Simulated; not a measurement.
# Ga2Se3: the cell at several levels of theory

An exercise on one series of results from a longer session: the logs are not shown, and one member is left open.

Program: an electronic-structure code. PAW datasets, plane waves, zero pressure. No spin polarisation and no zero-point or thermal motion.

## Starting point

It is monoclinic, Cc (No. 9); conventional cell a = 6.725 Å, b = 11.810 Å, c = 6.691 Å, β = 108.7°, 25.17 Å³ an atom. Around Ga lie 4 Se at 2.35–2.47 Å; around Ga lie 4 Se at 2.34–2.46 Å; around Se lie 3 Ga at 2.45–2.46 Å; around Se lie 2 Ga at 2.34–2.35 Å; around Se lie 3 Ga at 2.46–2.47 Å.

Structure file:

```
Ga Se
1.0
     3.36240   -5.90523    0.00000
     3.36240    5.90523    0.00000
    -2.14298    0.00000    6.33855
Ga Se
4 6
Direct
  0.72062 0.21765 0.49576
  0.21765 0.72062 0.99576
  0.41457 0.58564 0.49867
  0.58564 0.41457 0.99867
  0.25958 0.41615 0.11322
  0.41615 0.25958 0.61322
  0.78156 0.95162 0.63604
  0.95162 0.78156 0.13604
  0.09843 0.61372 0.60872
  0.61372 0.09843 0.10872
```

The first run:

Contents of input.yaml:

```yaml
crystal:
  lattice:
    - [3.362397042, -5.9052290552, 0.0]
    - [3.362397042, 5.9052290552, 0.0]
    - [-2.1429845322, 0.0, 6.3385548035]
  atoms:
    - { symbol: Ga, position: [0.72062432, 0.21765184, 0.49575781] }
    - { symbol: Ga, position: [0.21765184, 0.72062432, 0.99575781] }
    - { symbol: Ga, position: [0.41456767, 0.58563917, 0.49867288] }
    - { symbol: Ga, position: [0.58563917, 0.41456767, 0.99867288] }
    - { symbol: Se, position: [0.25958351, 0.41615244, 0.11321911] }
    - { symbol: Se, position: [0.41615244, 0.25958351, 0.61321911] }
    - { symbol: Se, position: [0.78156, 0.95161793, 0.63604468] }
    - { symbol: Se, position: [0.95161793, 0.78156, 0.13604468] }
    - { symbol: Se, position: [0.09842848, 0.61371882, 0.60872351] }
    - { symbol: Se, position: [0.61371882, 0.09842848, 0.10872351] }
kpoints:
  mp_grid: { grid: [4, 4, 4] }
hamiltonian:
  xc: pbe
scf:
  occupations: { method: fermi_dirac, width: 0.02 }
relax:
  f_tol: 0.005
  cell: {}
```

The run is started by

```bash
dft run input.yaml --threads 2 --pin off --max-ram 29491MiB --backend cpu --events-out ev --progress --plain --runs-dir out
```

Among the steps run: Relaxation with PBE; r2SCAN: cell and atoms; PBEsol: cell and atoms; Relaxation with LDA.

One table of the session follows, with a row left open; its other results are not shown here.

| level | a (Å) | b (Å) | c (Å) | volume (Å³/atom) |
| --- | --- | --- | --- | --- |
| PBE | 6.806 | 11.986 | 6.766 | 26.159 |
| r2SCAN | ? | ? | ? | ? |
| PBEsol | 6.651 | 11.652 | 6.638 | 24.342 |
| LDA | 6.566 | 11.477 | 6.567 | 23.398 |

Q: Estimate the row for r2SCAN from the others.

As computed: a (Å): 6.723; b (Å): 11.815; c (Å): 6.693; volume (Å³/atom): 25.189. In the column «a (Å)» it lies between PBEsol (6.651) and PBE (6.806).

LDA gives the smallest cell and PBE the largest; they differ by 11.8 % in volume, a mean of 3.8 % in length.

Wall times with 10 atoms in the input: PBE relaxation, 1.9 min; LDA relaxation, 2.1 min; PBEsol relaxation, 2.7 min; r2SCAN relaxation, 3.4 min. They ran on 2 threads of AMD EPYC 7R13 (Zen 3). Each time covers all that its run computed. The hosts were shared, and the program was a development build.
